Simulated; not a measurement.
The following input was run with an electronic-structure code.

```yaml
crystal:
  lattice:
    - [1.5625515667, 0.9021395677, 7.5573035654]
    - [-1.5625515667, 0.9021395677, 7.5573035654]
    - [0.0, -1.8042791354, 7.5573035654]
  atoms:
    - { symbol: Hf, position: [0.7799109991, 0.7799109991, 0.7799109991] }
    - { symbol: Hf, position: [0.2200890009, 0.2200890009, 0.2200890009] }
    - { symbol: Hf, position: [0.0, 0.0, 0.0] }
    - { symbol: "N", position: [0.6109907972, 0.6109907972, 0.6109907972] }
    - { symbol: "N", position: [0.3890092028, 0.3890092028, 0.3890092028] }
basis:
  ecutwfc: 420
kpoints:
  mp_grid: { grid: [12, 12, 12] }
hamiltonian:
  xc: pbe
scf:
  occupations: { method: gaussian, width: 0.1 }
output:
  forces: true
  stress: true
  eigenvalues: true
  write_density: true
  write_potential: true
  elf: true
  volumetric_format: npy
relax:
  adjacent_minimum: "off"
  f_tol: 0.01
  max_steps: 30
  cell: { stress_tol: 0.1, fix: [volume] }
```

Command:
```bash
dft run input.yaml --threads 1 --pin off --max-ram 2560MiB --backend cpu --events-out ev --progress --plain --runs-dir out
```

Method: DFT PBE, scalar-relativistic, plane waves, PAW.

From the run's log, abridged (iterations and final results):

```
SCF iter   1: F=—  HF=-47938.763904 eV  |F-HF|=—  |Δ(HF+E_count)|=         —  Δρ=1.02e-2  dr2=4.15e-1  ethr=1.77e-3  ⟨swp⟩=4.9  Hψ=29757  notcnv=0  defer=72
SCF iter   2: F=—  HF=-47938.734991 eV  |F-HF|=—  |Δ(HF+E_count)|=   2.89e-2  Δρ=6.16e-3  dr2=1.78e-1  ethr=4.72e-4  ⟨swp⟩=1.0  Hψ=11530  notcnv=0  defer=149
SCF iter   3: F=—  HF=-47938.719672 eV  |F-HF|=—  |Δ(HF+E_count)|=   1.53e-2  Δρ=2.59e-3  dr2=1.14e-2  ethr=2.03e-4  ⟨swp⟩=2.0  Hψ=16016  notcnv=0  defer=149
SCF iter   4: F=—  HF=-47938.713024 eV  |F-HF|=—  |Δ(HF+E_count)|=   6.65e-3  Δρ=1.15e-3  dr2=1.24e-3  ethr=1.29e-5  ⟨swp⟩=2.0  Hψ=17624  notcnv=0  defer=156
SCF iter   5: F=—  HF=-47938.712831 eV  |F-HF|=—  |Δ(HF+E_count)|=   1.93e-4  Δρ=4.72e-4  dr2=3.87e-4  ethr=1.41e-6  ⟨swp⟩=2.0  Hψ=15017  notcnv=0  defer=156
SCF iter   6: F=—  HF=-47938.712710 eV  |F-HF|=—  |Δ(HF+E_count)|=   1.21e-4  Δρ=1.25e-4  dr2=1.87e-5  ethr=4.40e-7  ⟨swp⟩=2.0  Hψ=15085  notcnv=0  defer=156
SCF iter   7: F=—  HF=-47938.712741 eV  |F-HF|=—  |Δ(HF+E_count)|=   3.10e-5  Δρ=7.04e-5  dr2=3.45e-6  ethr=2.13e-8  ⟨swp⟩=2.0  Hψ=18315  notcnv=0  defer=653
SCF iter   8: F=—  HF=-47938.712740 eV  |F-HF|=—  |Δ(HF+E_count)|=   1.16e-6  Δρ=1.57e-5  dr2=1.82e-7  ethr=3.93e-9  ⟨swp⟩=2.0  Hψ=14984  notcnv=0  defer=657
SCF iter   9: F=—  HF=-47938.712740 eV  |F-HF|=—  |Δ(HF+E_count)|=   1.13e-7  Δρ=9.30e-6  dr2=5.79e-8  ethr=1.14e-10  ⟨swp⟩=15.2  Hψ=94913  notcnv=0
SCF iter  10: F=-47938.712740 eV  HF=-47938.712740 eV  |F-HF|=1.88e-8  |Δ(HF+E_count)|=   8.95e-8  Δρ=5.47e-6  dr2=1.61e-8  ethr=6.58e-11  ⟨swp⟩=9.5  Hψ=73012  notcnv=0
SCF 1 converged in 10 iterations: F = -47938.712740 eV  dr2 = 1.61e-8
relax step   1: F+E_penalty+E_count = -47938.71273992 eV  Δ(F+E_penalty+E_count) = +0.000e0 eV  max|allowed force component| = 1.564e-1 eV/Å  Δτ_max = 0.0000 Å  P = +24.039 GPa  Ω = 63.918 Å³  fix = [volume]  reactions: volume +24.039 GPa (10 SCF iters, dr2 threshold 1.00e-7 eV, accepted)
Initial density: handed on by an earlier stage of this run
Initial wavefunctions: those handed on with the density
SCF iter   1: F=—  HF=-47938.708896 eV  |F-HF|=—  |Δ(HF+E_count)|=         —  Δρ=5.25e-3  dr2=6.98e-2  ethr=8.22e-5  ⟨swp⟩=1.5  Hψ=34987  notcnv=0
SCF iter   2: F=—  HF=-47938.703370 eV  |F-HF|=—  |Δ(HF+E_count)|=   5.53e-3  Δρ=2.69e-3  dr2=2.61e-2  ethr=7.93e-5  ⟨swp⟩=1.0  Hψ=10018  notcnv=0
SCF iter   3: F=—  HF=-47938.700455 eV  |F-HF|=—  |Δ(HF+E_count)|=   2.92e-3  Δρ=9.60e-4  dr2=2.64e-3  ethr=2.97e-5  ⟨swp⟩=2.0  Hψ=10431  notcnv=0
SCF iter   4: F=—  HF=-47938.699950 eV  |F-HF|=—  |Δ(HF+E_count)|=   5.04e-4  Δρ=4.68e-4  dr2=2.21e-4  ethr=3.00e-6  ⟨swp⟩=2.0  Hψ=15668  notcnv=0
SCF iter   5: F=—  HF=-47938.699877 eV  |F-HF|=—  |Δ(HF+E_count)|=   7.38e-5  Δρ=2.65e-4  dr2=6.17e-5  ethr=2.51e-7  ⟨swp⟩=2.0  Hψ=15687  notcnv=0
SCF iter   6: F=—  HF=-47938.699856 eV  |F-HF|=—  |Δ(HF+E_count)|=   2.10e-5  Δρ=6.30e-5  dr2=4.04e-6  ethr=7.01e-8  ⟨swp⟩=2.0  Hψ=18333  notcnv=0
SCF iter   7: F=—  HF=-47938.699856 eV  |F-HF|=—  |Δ(HF+E_count)|=   1.99e-7  Δρ=3.51e-5  dr2=1.04e-6  ethr=4.59e-9  ⟨swp⟩=2.0  Hψ=18333  notcnv=0
SCF iter   8: F=—  HF=-47938.699855 eV  |F-HF|=—  |Δ(HF+E_count)|=   6.18e-7  Δρ=2.15e-5  dr2=2.84e-7  ethr=5.68e-10  ⟨swp⟩=12.1  Hψ=98387  notcnv=0
SCF iter   9: F=-47938.699855 eV  HF=-47938.699855 eV  |F-HF|=5.66e-8  |Δ(HF+E_count)|=   1.75e-7  Δρ=6.45e-6  dr2=3.08e-8  ethr=3.23e-10  ⟨swp⟩=10.1  Hψ=74709  notcnv=0
SCF 2 converged in 9 iterations: F = -47938.699855 eV  dr2 = 3.08e-8
  Residual-converged pass: ⟨swp⟩=1.0  Hψ=10775  notcnv=0  max |occ|·‖R‖ = 7.1e-9 eV (tolerance 1.0e-8 eV) dr2=3.08e-8  dr2_onsite=5.65e-8  max |Δocc| = 6.5e-11
relax step   2: F+E_penalty+E_count = -47938.69985494 eV  Δ(F+E_penalty+E_count) = +1.288e-2 eV  max|allowed force component| = 5.342e-1 eV/Å  Δτ_max = 0.0294 Å  P = +23.167 GPa  Ω = 63.918 Å³  energy of the carried Pulay correction = +1.600e-16 eV  fix = [volume]  (9 SCF iters, dr2 threshold 5.00e-7 eV, rejected (line search))
SCF iter   1: F=—  HF=-47938.719086 eV  |F-HF|=—  |Δ(HF+E_count)|=         —  Δρ=3.91e-3  dr2=4.02e-2  ethr=4.77e-5  ⟨swp⟩=1.6  Hψ=34764  notcnv=0
SCF iter   2: F=—  HF=-47938.715970 eV  |F-HF|=—  |Δ(HF+E_count)|=   3.12e-3  Δρ=1.99e-3  dr2=1.47e-2  ethr=4.56e-5  ⟨swp⟩=1.0  Hψ=10017  notcnv=0
SCF iter   3: F=—  HF=-47938.714345 eV  |F-HF|=—  |Δ(HF+E_count)|=   1.62e-3  Δρ=6.86e-4  dr2=1.44e-3  ethr=1.67e-5  ⟨swp⟩=2.0  Hψ=10434  notcnv=0
SCF iter   4: F=—  HF=-47938.714088 eV  |F-HF|=—  |Δ(HF+E_count)|=   2.58e-4  Δρ=3.34e-4  dr2=1.19e-4  ethr=1.64e-6  ⟨swp⟩=2.0  Hψ=15656  notcnv=0
SCF iter   5: F=—  HF=-47938.714051 eV  |F-HF|=—  |Δ(HF+E_count)|=   3.68e-5  Δρ=1.84e-4  dr2=3.15e-5  ethr=1.36e-7  ⟨swp⟩=2.0  Hψ=15686  notcnv=0
SCF iter   6: F=—  HF=-47938.714058 eV  |F-HF|=—  |Δ(HF+E_count)|=   7.56e-6  Δρ=4.93e-5  dr2=2.01e-6  ethr=3.58e-8  ⟨swp⟩=2.0  Hψ=18334  notcnv=0
SCF iter   7: F=—  HF=-47938.714058 eV  |F-HF|=—  |Δ(HF+E_count)|=   1.90e-7  Δρ=2.55e-5  dr2=6.02e-7  ethr=2.28e-9  ⟨swp⟩=2.0  Hψ=18306  notcnv=0
SCF iter   8: F=—  HF=-47938.714058 eV  |F-HF|=—  |Δ(HF+E_count)|=   2.79e-7  Δρ=1.68e-5  dr2=1.93e-7  ethr=6.84e-10  ⟨swp⟩=2.0  Hψ=18144  notcnv=0
SCF iter   9: F=—  HF=-47938.714058 eV  |F-HF|=—  |Δ(HF+E_count)|=   9.44e-8  Δρ=4.63e-6  dr2=1.80e-8  ethr=2.19e-10  ⟨swp⟩=2.0  Hψ=18333  notcnv=0
SCF iter  10: F=—  HF=-47938.714058 eV  |F-HF|=—  |Δ(HF+E_count)|=   7.41e-9  Δρ=1.27e-6  dr2=1.46e-9  ethr=2.05e-11  ⟨swp⟩=2.0  Hψ=18333  notcnv=0
SCF iter  11: F=-47938.714058 eV  HF=-47938.714058 eV  |F-HF|=6.55e-11  |Δ(HF+E_count)|=  8.80e-10  Δρ=3.65e-7  dr2=9.59e-11  ethr=1.00e-12  ⟨swp⟩=6.0  Hψ=64542  notcnv=0
SCF 3 converged in 11 iterations: F = -47938.714058 eV  dr2 = 9.59e-11
relax step   3: F+E_penalty+E_count = -47938.71405806 eV  Δ(F+E_penalty+E_count) = -1.318e-3 eV  max|allowed force component| = 1.313e-2 eV/Å  Δτ_max = 0.0081 Å  P = +23.765 GPa  Ω = 63.918 Å³  energy of the carried Pulay correction = -2.666e-17 eV  fix = [volume]  reactions: volume +23.765 GPa (11 SCF iters, accepted)
SCF iter   1: F=—  HF=-47938.714350 eV  |F-HF|=—  |Δ(HF+E_count)|=         —  Δρ=2.86e-4  dr2=1.33e-4  ethr=1.45e-7  ⟨swp⟩=2.1  Hψ=41585  notcnv=0
SCF iter   2: F=—  HF=-47938.714358 eV  |F-HF|=—  |Δ(HF+E_count)|=   7.29e-6  Δρ=1.74e-4  dr2=5.69e-5  ethr=1.45e-7  ⟨swp⟩=1.0  Hψ=10017  notcnv=0
SCF iter   3: F=—  HF=-47938.714348 eV  |F-HF|=—  |Δ(HF+E_count)|=   9.92e-6  Δρ=3.80e-5  dr2=3.04e-6  ethr=6.47e-8  ⟨swp⟩=3.0  Hψ=16734  notcnv=0
SCF iter   4: F=—  HF=-47938.714347 eV  |F-HF|=—  |Δ(HF+E_count)|=   9.44e-7  Δρ=2.78e-5  dr2=5.86e-7  ethr=5.68e-10  ⟨swp⟩=12.3  Hψ=100096  notcnv=0
SCF iter   5: F=-47938.714347 eV  HF=-47938.714347 eV  |F-HF|=3.46e-8  |Δ(HF+E_count)|=   1.46e-7  Δρ=1.08e-5  dr2=5.76e-8  ethr=5.68e-10  ⟨swp⟩=9.9  Hψ=76610  notcnv=0
SCF 4 converged in 5 iterations: F = -47938.714347 eV  dr2 = 5.76e-8
relax step   4: F+E_penalty+E_count = -47938.71434673 eV  Δ(F+E_penalty+E_count) = -2.887e-4 eV  max|allowed force component| = 2.722e-3 eV/Å  Δτ_max = 0.0008 Å  P = +23.785 GPa  Ω = 63.918 Å³  energy of the carried Pulay correction = +3.199e-16 eV  fix = [volume]  reactions: volume +23.785 GPa (5 SCF iters, dr2 threshold 5.00e-7 eV, accepted)
Initial wavefunctions: pseudopotential atomic-orbital guess (no wavefunctions were taken with the density)
SCF iter   1: F=—  HF=-47938.714326 eV  |F-HF|=—  |Δ(HF+E_count)|=         —  Δρ=1.08e-5  dr2=5.67e-8  ethr=4.31e-8  ⟨swp⟩=3.6  Hψ=60109  notcnv=0
SCF iter   2: F=—  HF=-47938.714349 eV  |F-HF|=—  |Δ(HF+E_count)|=   2.32e-5  Δρ=6.39e-6  dr2=2.63e-8  ethr=6.45e-11  ⟨swp⟩=3.1  Hψ=22509  notcnv=0
SCF iter   3: F=—  HF=-47938.714349 eV  |F-HF|=—  |Δ(HF+E_count)|=   1.57e-9  Δρ=3.38e-6  dr2=1.23e-8  ethr=2.99e-11  ⟨swp⟩=2.0  Hψ=18206  notcnv=0
SCF iter   4: F=—  HF=-47938.714349 eV  |F-HF|=—  |Δ(HF+E_count)|=   1.27e-9  Δρ=1.20e-6  dr2=3.10e-9  ethr=1.40e-11  ⟨swp⟩=2.0  Hψ=15566  notcnv=0
SCF iter   5: F=—  HF=-47938.714349 eV  |F-HF|=—  |Δ(HF+E_count)|=  6.33e-10  Δρ=5.62e-7  dr2=5.94e-10  ethr=3.52e-12  ⟨swp⟩=2.0  Hψ=18333  notcnv=0
SCF iter   6: F=-47938.714349 eV  HF=-47938.714349 eV  |F-HF|=1.46e-11  |Δ(HF+E_count)|=  1.02e-10  Δρ=1.40e-7  dr2=1.08e-11  ethr=1.00e-12  ⟨swp⟩=7.2  Hψ=56701  notcnv=0
SCF 5 converged in 6 iterations: F = -47938.714349 eV  dr2 = 1.08e-11
SCF converged after 6 iterations
Free energy (F): -47938.714349 eV
Harris-Foulkes:  -47938.714349 eV  (|F-HF|=1.46e-11)
Internal energy: -47938.706607 eV  (E = F + TS)
E sigma→0 (E₀):  -47938.710478 eV
Entropy (-TS):   -0.007742 eV (-1.548 meV/atom)
Fermi energy:    23.733881 eV
--- Per-component energies (eV) ---
  E_band       = 543.895827
  E_kinetic    = 1551.368978
  E_local      = -13997.928189  (includes V_loc(G=0)·N_el)
  E_nonlocal   = -3638.755991
  E_hartree    = 6684.928771
  E_xc         = -1028.321327
  E_vxc        = -962.325843  (∫ρ·V_xc dr)
  E_paw        = -21041.610124  (= ΣΔE_a)
  E_vpaw       = 4221.679082  (= ΣTr[D̂ρ^β])
  E_aug_tail   = 0.000190  (compensation charges beyond the density's cutoff)
  E_ewald      = -16468.388914
  E_smearing   = -0.007742  (= −TS)
--- Forces (eV/Å), atoms counted from 1 ---
  atom   1  Hf     0.00000000     0.00000000    -0.00092271
  atom   2  Hf     0.00000000     0.00000000     0.00092271
  atom   3  Hf     0.00000000     0.00000000     0.00000000
  atom   4  N      0.00000000     0.00000000    -0.00267557
  atom   5  N      0.00000000     0.00000000     0.00267557
--- Stress (GPa, compression-positive) ---
       23.785060       0.000000       0.000000
        0.000000      23.785060       0.000000
        0.000000       0.000000      23.778442
  P = ⅓ Tr σ = 23.7829 GPa (237.829 kbar)
--- Band table (eV; the first three rows and the last of 189) ---
  k-point 0: bands = ["-38.6127", "-37.7079", "-37.6505", "-7.7382", "-7.0789", "-7.0789", "-6.9166", "-6.1774", "-6.1202", "-6.1202", "-6.0254", "-6.0254", "6.8380", "8.4536", "11.4862", "11.4862", "11.4868", "11.5394", "11.5579", "11.5579", "11.5865", "12.3712", "12.3838", "12.3838", "12.3954", "12.3954", "12.3994", "12.4051", "12.4092", "12.4447", "12.4447", "12.4560", "12.4560", "12.4910", "12.4938", "15.5496", "18.1953", "18.1953", "18.4159", "20.0756", "20.0756", "20.8075", "24.0188", "24.2862", "24.5927", "24.5927", "25.6660", "25.6660", "25.9393", "25.9393", "26.8719", "27.9705", "28.3463"]
  k-point 1: bands = ["-38.6089", "-37.7036", "-37.6479", "-7.7224", "-7.1620", "-7.0927", "-6.8785", "-6.2248", "-6.1352", "-6.1316", "-6.0823", "-6.0344", "6.9604", "8.4239", "11.4879", "11.4899", "11.4910", "11.5416", "11.5538", "11.5571", "11.5802", "12.3763", "12.3813", "12.3865", "12.3931", "12.3983", "12.4024", "12.4091", "12.4159", "12.4422", "12.4432", "12.4542", "12.4552", "12.4860", "12.4885", "15.7529", "17.8604", "18.2592", "18.7980", "19.4251", "19.9762", "21.1552", "23.2766", "24.3315", "24.7517", "24.7846", "25.5388", "25.6070", "26.4976", "26.5365", "27.0221", "27.6597", "28.3775"]
  k-point 2: bands = ["-38.5986", "-37.6916", "-37.6409", "-7.6790", "-7.3498", "-7.1304", "-6.8122", "-6.3569", "-6.2457", "-6.1753", "-6.1434", "-6.0597", "7.2848", "8.3395", "11.4948", "11.5001", "11.5024", "11.5400", "11.5505", "11.5541", "11.5647", "12.3762", "12.3900", "12.3931", "12.3944", "12.4066", "12.4097", "12.4154", "12.4280", "12.4388", "12.4398", "12.4505", "12.4509", "12.4728", "12.4768", "16.2963", "17.5961", "18.3936", "18.4027", "19.1543", "19.7450", "21.4579", "22.4368", "23.7510", "25.2097", "25.3195", "25.8516", "25.9322", "26.2454", "27.4402", "27.5250", "28.2407", "28.4636"]
  k-point 188: bands = ["-38.6127", "-37.7088", "-37.6496", "-7.7977", "-7.0789", "-7.0789", "-6.7077", "-6.3319", "-6.1188", "-6.1188", "-6.0267", "-6.0267", "6.9430", "8.3257", "11.4824", "11.4862", "11.4862", "11.5309", "11.5578", "11.5578", "11.5865", "12.3540", "12.3809", "12.3896", "12.3896", "12.3905", "12.3905", "12.3978", "12.4472", "12.4472", "12.4522", "12.4522", "12.4531", "12.4910", "12.4938", "15.8646", "17.7169", "18.2499", "18.2499", "19.9536", "19.9536", "22.1692", "22.6406", "24.2181", "24.2181", "25.4530", "25.4626", "26.6893", "26.6893", "26.9637", "26.9637", "27.6680", "27.6680"]
--- Relaxed structure (4 steps of the walk, 3 accepted, 1 SCFs on fresh bases) ---
  F+E_penalty+E_count = -47938.71434899 eV   max|allowed force component| = 2.676e-3 eV/Å   (the final SCF, on the basis selected at the relaxed cell)
  cell:  # Å, volume = 63.9184 Å³
    - [1.56225715, 0.90196958, 7.56015221]
    - [-1.56225715, 0.90196958, 7.56015221]
    - [0.0, -1.80393917, 7.56015221]
  atoms:
    - { symbol: Hf, position: [0.78023305, 0.78023305, 0.78023305] }
    - { symbol: Hf, position: [0.21976694, 0.21976694, 0.21976694] }
    - { symbol: Hf, position: [0.0, 0.0, 0.0] }
    - { symbol: N, position: [0.61074236, 0.61074236, 0.61074236] }
    - { symbol: N, position: [0.38925763, 0.38925763, 0.38925763] }
```

The relaxation met its thresholds.

Time: 120 s on 1 thread of Intel(R) Xeon(R) 6975P-C (Granite Rapids), with other jobs on the host, peak memory 0.76 GiB.

Spin–orbit coupling is left out, which can shift energies with elements as heavy as these.